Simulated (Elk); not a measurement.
**NaF: Fourier components of the all-electron density**

```xyz
2
Lattice="0.0000 2.2859 2.2859 2.2859 0.0000 2.2859 2.2859 2.2859 0.0000" Properties=species:S:1:pos:R:3 pbc="T T T"
Na    0.0000    0.0000    0.0000
F     2.2859    2.2859    2.2859
```

Atom numbers follow the list: Na1, F2.

Structure from Materials Project entry mp-682 (possibly hypothetical), not relaxed further.

The calculation used DFT, PBE, all-electron APW+lo, Dirac cores, scalar-relativistic bands in Elk 11.2.3 with local patches.

Settings: a Γ-centred 10×10×10 k mesh, Fermi–Dirac smearing of 0.0136 eV, R·Kmax = 8 on the mean sphere radius, lmax = 10, no spin polarisation; Elk's stock basis has no local orbital for empty d or f shells, so empty levels can lie too high; no run of a second program bears this one out, and levels, gaps and moments can depend on Elk's basis and start.

|F| is in electrons for the cell listed above (2 atoms), for atoms at rest (no thermal factor, no anomalous dispersion); h k l refer to that cell's reciprocal vectors, one member of each set of equal d and |F|.

```csv
h k l,count,d (Å),sin θ/λ (1/Å),F modulus (e)
1 0 0,8,2.6395,0.189,1.33
0 1 1,6,2.2859,0.219,14.63
1 -1 0,12,1.6164,0.309,11.66
1 -1 1,24,1.3784,0.363,1.77
0 0 2,8,1.3198,0.379,9.73
2 2 0,6,1.1429,0.437,8.37
2 -1 0,24,1.0488,0.477,1.49
1 2 -1,24,1.0223,0.489,?
3 1 0,24,0.9332,0.536,6.59
1 -2 -2,24,0.8798,0.568,1.19
3 3 3,8,0.8798,0.568,1.19
2 0 -2,12,0.8082,0.619,5.51
1 -2 2,48,0.7728,0.647,0.95
1 1 4,30,0.7620,0.656,?
3 2 -1,24,0.7229,0.692,4.80
4 3 4,24,0.6972,0.717,0.76
2 -2 -2,24,0.6892,0.725,?
0 0 4,8,0.6599,0.758,4.32
0 3 4,48,0.6402,0.781,0.61
2 -3 -1,24,0.6340,0.789,4.13
1 2 5,48,0.6109,0.818,3.97
2 -3 -2,72,0.5952,0.840,0.51
4 0 4,6,0.5715,0.875,3.70
5 0 2,24,0.5585,0.895,0.42
```

Task: Fill in the row 1 1 4.

Result: |F| = 5.12 e.

Task: Fill in the row 2 -2 -2.

Result: |F| = 4.54 e.

Task: Fill in the row 1 2 -1.

Result: |F| = 7.36 e.

Task: What is F(000)?

Result: The number of electrons in the cell, 20.

Time and hardware: the Elk run behind this (2 atoms in its input) needed 38 s of wall time on one thread (processor not recorded).
